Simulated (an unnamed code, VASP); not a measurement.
**AlP in VASP and in the unnamed code**

```
Al P
1.0
     0.00000    2.79364    2.86178
     2.79364    0.00000    2.86178
     2.79364    2.79364    0.00000
Al P
1 1
Direct
  0.00000 0.00000 0.00000
  0.75000 0.75000 0.75000
```

Change from the starting cell: strain +0.025 along x and y, +0.050 along z, atoms carried along.

Alike in both runs: task single point; functional PBE; k mesh 8 × 8 × 8; occupations gaussian, width 0.05 eV; no spin polarisation.

```csv
,VASP,unnamed code
version,VASP 6.6.1,unnamed code
potentials or method,"VASP PAW PBE potentials, release 64 (Al, P)","scalar-relativistic, plane waves, PAW"
plane-wave cutoff (eV),520,420
valence electrons in the cell,8,8
```

VASP gave:

```
gap on the k mesh at the Fermi level (eV)       : 1.67
least direct gap on the mesh (eV)               : 2.48
pressure (GPa)                                  : -4.9
largest component of the traceless stress (GPa) : 1.11
```

Q: Estimate the unnamed code's values.

A: gap on the k mesh at the Fermi level (eV): 1.67; least direct gap on the mesh (eV): 2.48; pressure (GPa): -4.8; largest component of the traceless stress (GPa): 1.11.

With one functional, cell and mesh, what is left measures potentials, basis and numerics.

A k mesh can miss the band edges.
